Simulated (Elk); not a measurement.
Band structure of ScRu

```
Sc Ru
1.0
     3.20300    0.00000    0.00000
     0.00000    3.20300    0.00000
     0.00000    0.00000    3.20300
Sc Ru
1 1
Direct
  0.50000 0.50000 0.50000
  0.00000 0.00000 0.00000
```

Atoms are numbered in the order listed.

The conventional cell has a = 3.203 Å, b = 3.203 Å, c = 3.203 Å, α = 90.00°, β = 90.00°, γ = 90.00°. Sc (atom 1) has 8 Ru at 2.77 Å as nearest neighbours. Ru (atom 2) has 8 Sc at 2.77 Å as nearest neighbours.

The geometry is COD entry 1523180, unchecked; take it as a test cell.

Spin polarisation is left out, and whether a magnetic state lies lower isn't shown here.

Method: DFT, PBE, all-electron APW+lo, Dirac cores, scalar-relativistic bands (Elk 11.2.3 with local patches).

Numerical set-up: a Γ-centred 9×9×9 k mesh, Fermi–Dirac smearing of 0.0816 eV, R·Kmax = 8 on the mean sphere radius, lmax = 10, no spin polarisation; no run of a second program bears this one out, and levels, gaps and moments can depend on Elk's basis and start.

Points in fractions of the reciprocal vectors of this cell: Γ (0, 0, 0), X (0, 0.5, 0), M (0.5, 0.5, 0), R (0.5, 0.5, 0.5). The path joins them by straight lines in the order Γ–X–M–Γ–R–X–R–M; legs that retrace an earlier one aren't tabulated. Energies are in eV from the Fermi level.

(1) Is there a gap?

(2) List the levels between -14 and 8 eV at the symmetry points.

Results:

(1) none: with an odd electron count and no spin polarisation the bands can't all be full, a metal in this set-up (spin order or a larger cell could open a gap).

(2) 
Γ: -5.84, -3.45 (×2), -0.38 (×3), 3.10 (×2), 5.14 (×3)
X: -3.09, -2.20, -1.91, -0.73 (×2), 0.23, 0.97, 2.26, 2.60 (×2), 4.16, 5.71
M: -3.46, -3.42, -1.72 (×2), 1.11, 1.96, 2.06 (×2), 3.62, 5.14, 5.35 (×2)
R: -2.11 (×3), 0.02 (×3), 1.17 (×2), 5.23 (×2)

Timing: the Elk run behind this (2 atoms in its input) took 33 s on one thread (processor not recorded).
